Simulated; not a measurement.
The system is InTe.

```
CELL_PARAMETERS angstrom
3.88236 0.00000 0.00000
0.00000 3.88236 0.00000
0.00000 0.00000 3.88236
ATOMIC_POSITIONS crystal
Te 0.50000 0.50000 0.50000
In 0.00000 0.00000 0.00000
```

The cell comes from a database or a generator and needn't be the stable form of this composition.

```yaml
Program: an electronic-structure code
Task: single point
Functional: PBE
Potentials_or_basis: built-in PAW
Cutoff: "420 eV (not typed: the program's choice for these potentials)"
k_mesh: 7 × 7 × 7
Occupations: fermi-dirac, width 0.05 eV
Spin: no spin polarisation
```

On this cell: pressure 0.1 GPa; band gap on the k mesh none (metal or under the smearing width).

The same run follows on a disturbed copy (atoms moved at random, drawn with an rms of 0.05 Å):

```
Te In
1.0
     3.88236    0.00000    0.00000
     0.00000    3.88236    0.00000
     0.00000    0.00000    3.88236
Te In
1 1
Direct
  0.50259 0.50426 0.49806
  0.00136 0.00991 0.00756
```

Task: What changes?

Result: The energy (extrapolated to zero smearing) moves by -0.0 meV/atom; pressure 0.1 GPa; band gap on the k mesh none (metal or under the smearing width).

Run times: of two timed runs behind this (PBE single point; inputs of 2 atoms), the shorter needed 1.7 s of wall time and the longer 12 s, on 2 threads of AMD EPYC (Zen 3). The hosts were shared with other jobs. The program was a development build.
